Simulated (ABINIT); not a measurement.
A run of ABINIT 10.8.3 (patched build):

File run.abi:

```
# Datasets: one volume each
ndtset 7
getwfk -1
scalecart1 3*0.9795861087
scalecart2 3*0.9864848297
scalecart3 3*0.9932883884
scalecart4 3*1.0000000000
scalecart5 3*1.0066227096
scalecart6 3*1.0131594038
scalecart7 3*1.0196128224

# Pseudopotentials
pp_dirpath "./"
pseudos "Ba.GGA_PBE-JTH.xml, O.GGA_PBE-JTH.xml"

# Structure
acell 3*1.0
rprim
     7.2161714124     0.0000000000     0.0000000000
    -3.6080857062     6.2493877612     0.0000000000
     0.0000000000     0.0000000000    12.5746140478
ntypat 2
znucl 56 8
natom 4
typat 1 1 2 2
xred
     0.6666666667     0.3333333333     0.7500000000
     0.3333333333     0.6666666667     0.2500000000
     0.0000000000     0.0000000000     0.0000000000
     0.0000000000     0.0000000000     0.5000000000

# Plane-wave basis
ecut 23.0
pawecutdg 45.0

# k points
kptopt 1
ngkpt 8 8 4
nshiftk 1
shiftk 0.0 0.0 0.0

# Exchange and correlation
ixc 11

# Bands and occupations
nband 20
occopt 3
tsmear 0.05 eV

# SCF cycle
nstep 100
tolvrs 1.0e-9

# Output
iomode 3
prtwf 1
prtden 0
prteig 0
prtebands 0
enunit 2
```

Potentials or basis: JTH PAW PBE v2.0.

Run with:

```sh
$ abinit run.abi > log 2>&1
```

Hardware: 1 thread of Arm Neoverse V1, with other jobs on the host.

**Question.** Estimate the wall time of this run.

**Answer.** Run time: 7 min on 1 thread of Arm Neoverse V1, on a shared host, peak memory 0.22 GiB. Counts: scf iterations 79, mpi ranks 1, k points 30, bands 20, plane waves 2823.
